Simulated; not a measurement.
## Zr5Sn3: 119Sn Mössbauer parameters

Cell: a computed structure from the Materials Project (it need not be an observed phase), taken as it stands.

Space group P6_3/mcm (No. 193); a = 8.5236, c = 5.7977 Å, γ = 120.00°.

| site | Wyckoff | site symmetry | x | y | z |
| --- | --- | --- | --- | --- | --- |
| Zr1 | 4d | 3.2 | 0.3333 | 0.6667 | 0.0000 |
| Zr5 | 6g | m2m | 0.2493 | 0.0000 | 0.2500 |
| Sn | 6g | m2m | 0.6092 | 0.0000 | 0.2500 |

One atom of each set is listed.

Computed with an electronic-structure code: DFT, PBE, plane waves and PAW, scalar-relativistic, 420 eV cutoff, Γ-centred 5×5×6 k-points, Fermi–Dirac smearing 0.05 eV.

Isomer shifts (against SnO₂) follow from the electron density at the nucleus, δ = α(ρ − ρ₀), with α = 0.099 mm s⁻¹ a₀³ and ρ₀ = 183191.44 a₀⁻³ from a line fitted to 8 measured compounds at this level of theory (rms miss 0.12 mm/s). ΔE_Q = ½eQV_zz(1 + η²/3)^½ with Q = -0.132 b for the 23.9 keV state.

Problem. Give the isomer shift and quadrupole splitting of each Sn site.

Solution. 

```csv
site,atoms,first shell,ρ − ρ₀ (a₀⁻³),δ (mm/s),ΔE_Q (mm/s),η
Sn,6,"9 Zr at 2.92–3.14 Å, 2 Sn at 3.44 Å",15.9,1.57,-1.00,0.80
```

The shift of Sn is between ionic Sn(IV) and covalent tin.

With no gap above 0.1 eV, as in a metal, the gradients can converge slowly in k. Without spin–orbit coupling (the program notes it for Sn and Zr) the gradients can shift by some per cent, and by up to a factor of two, as the program warns.

Run time: the run behind this (16 atoms in its input) took 2.3 min of wall time on one thread of Intel Xeon at 2.5 GHz (Skylake/Cascade Lake), with a peak memory of 1.1 GiB. Command: `dft run input.yaml --threads 1 --pin off --max-ram 3072MiB --backend cpu --events-out ev --progress --plain --runs-dir out`. The host was shared, so the time is rough. The program was a development build.
